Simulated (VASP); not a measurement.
A run of VASP 6.6.1:

Contents of INCAR:

```
ALGO = Fast ; EDIFF = 1E-7
ENCUT = 520 ; GGA = PE
ISIF = 2 ; ISMEAR = 0
IVDW = 12 ; LASPH = T
LCHARG = F ; LREAL = F
LWAVE = F ; NBANDS = 16
NELM = 100 ; PREC = Accurate
SIGMA = 0.1
```

KPOINTS

```
k-points
0
Gamma
  6 6 4
```

POSCAR

```
MgH2O2
1.0
    3.1424465200      0.0000000000      0.0000000000
   -1.5712232600      2.7214384100      0.0000000000
    0.0000000000      0.0000000000      4.6168165200
Mg H O
1 2 2
Direct
    0.0000000000      0.0000000000      0.0000000000
    0.6666666900      0.3333333400      0.5656979100
    0.3333333400      0.6666666900      0.4343020600
    0.6666666900      0.3333333400      0.7744063700
    0.3333333400      0.6666666900      0.2255936300
```

Potentials or basis: VASP PAW PBE potentials, release 64 (Mg, H, O).

Launch:

```console
$ cat potpaw_PBE.64/Mg/POTCAR potpaw_PBE.64/H/POTCAR potpaw_PBE.64/O/POTCAR > POTCAR
$ mpirun -np 1 vasp_std > vasp.out
```

Hardware: 1 thread of AMD EPYC 7R43 64-Core Processor (Zen 3), with other jobs on the host.

Task: Estimate the wall time of this run.

Result: Wall time 23 s on 1 thread of AMD EPYC 7R43 64-Core Processor (Zen 3), with other jobs on the host, peak memory 0.14 GiB. Counts: scf iterations 16, k points 24.
